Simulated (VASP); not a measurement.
**Te2Pd: relaxation of cell and atoms with PBEsol+D3(BJ)**

The system is Te2Pd.

```xyz
3
Lattice="3.9909 0.0000 0.0000 -1.9955 3.4562 0.0000 0.0000 0.0000 4.9385" Properties=species:S:1:pos:R:3 pbc="T T T"
Te    0.0000    2.3042    1.3540
Te    1.9955    1.1521    3.5845
Pd    3.9909    0.0000    0.0000
```

| Property | Result |
| --- | --- |
| Program | VASP 6.6.1 |
| Task | relaxation of cell and atoms |
| Functional | PBEsol |
| Dispersion | D3(BJ) |
| Potentials or basis | VASP PAW PBE potentials, release 64 (Te, Pd) |
| Cutoff | 350 eV |
| k mesh | 12 × 12 × 8 |
| Occupations | gaussian, width 0.1 eV |
| Spin | no spin polarisation |
| Further INCAR settings | ALGO = Fast; EDIFF = 1e-07; IBRION = 2; EDIFFG = -0.002; NSW = 80; ISIF = 3 |

```
Relaxed volume                         : 22.70 Å³/atom
Relaxed cell                           : a = 3.991 Å, b = 3.991 Å, c = 4.938 Å, α = 90.00°, β = 90.00°, γ = 120.00°
Space group after relaxing (to 0.05 Å) : P-3m1 (No. 164)
Energy gained by relaxing              : 0.0 meV/atom
Ionic steps                            : 2
Pressure after relaxing                : 0.0 GPa
Band gap on the k mesh                 : none (metal or under the smearing width)
Dispersion energy per atom             : -0.535 eV
```

Final structure:
```yaml
crystal:
  lattice:
    - [3.99061, 0.00000, 0.00000]
    - [-1.99531, 3.45597, 0.00000]
    - [0.00000, 0.00000, 4.93794]
  atoms:
    - { symbol: Te, position: [0.33333, 0.66667, 0.27418] }
    - { symbol: Te, position: [0.66667, 0.33333, 0.72582] }
    - { symbol: Pd, position: [0.00000, 0.00000, 0.00000] }
```

Levels at points of the mesh, in eV from the Fermi level:
```tsv
k point	band 8	band 9	band 10	band 11	band 12	band 13	band 14	band 15
(0.00, 0.00, 0.00)	-2.44	-0.05	-0.05	0.48	0.48	1.95	2.99	5.41
(0.50, 0.00, 0.00)	-3.29	-3.19	-2.82	-2.40	-0.04	2.72	3.91	6.04
(0.00, 0.00, 0.50)	-1.93	-1.16	-1.16	-0.75	2.10	2.10	4.70	5.38
(0.50, 0.00, 0.50)	-3.25	-2.96	-1.79	-0.32	-0.12	1.54	4.86	5.66
```

Run time: 45 s on 1 thread of Intel(R) Xeon(R) Platinum 8488C (Sapphire Rapids) (shared host), peak memory 0.21 GiB.

Caveat: the PAW data sets were made with another functional, which shifts forces and pressure a little; pairwise dispersion overbinds metals, which lowers pressure and volume. The run has no spin-orbit coupling, so splittings on Te are missing.
